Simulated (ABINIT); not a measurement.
The system is CaC2.

```
Ca C
1.0
    -1.93430    1.93430    3.20211
     1.93430   -1.93430    3.20211
     1.93430    1.93430   -3.20211
Ca C
1 2
Direct
  0.00000 0.00000 0.00000
  0.40211 0.40211 0.00000
  0.59789 0.59789 0.00000
```

The cell comes from a database or a generator and needn't be the stable form of this composition.

Base run:

```yaml
Program: ABINIT 10.8.3 (patched build)
Functional: PBEsol
Potentials_or_basis: PseudoDojo NC SR PBEsol v0.4.1 standard
Cutoff: 1007 eV
k_mesh: 8 × 8 × 8
Occupations: fermi-dirac, width 0.05 eV
Spin: no spin polarisation
```

Its results: band gap on the k mesh 1.21 eV, indirect (least direct gap 2.26 eV); pressure -1.4 GPa; largest force 0.756 eV/Å.

Problem. The run is repeated on the same cell with these changes: functional from PBEsol to LDA; potentials or basis from PseudoDojo NC SR PBEsol v0.4.1 standard to PseudoDojo NC SR LDA v0.4 stringent. What comes out?

Solution. Band gap on the k mesh 1.18 eV, indirect (least direct gap 2.24 eV); pressure -4.5 GPa; largest force 0.272 eV/Å.

A k mesh can miss the band edges.

Not every run made on this cell is shown here.

Wall-clock times with 3 atoms in the input: PBEsol single point, 49 s on one thread of AMD EPYC 9R45 (Zen 5); LDA single point, 1.8 min on one thread of Arm Neoverse V1. Launch command: `abinit run.abi > log 2>&1`. The times give a sense of scale, and aren't a controlled comparison. The hosts were shared with other jobs.
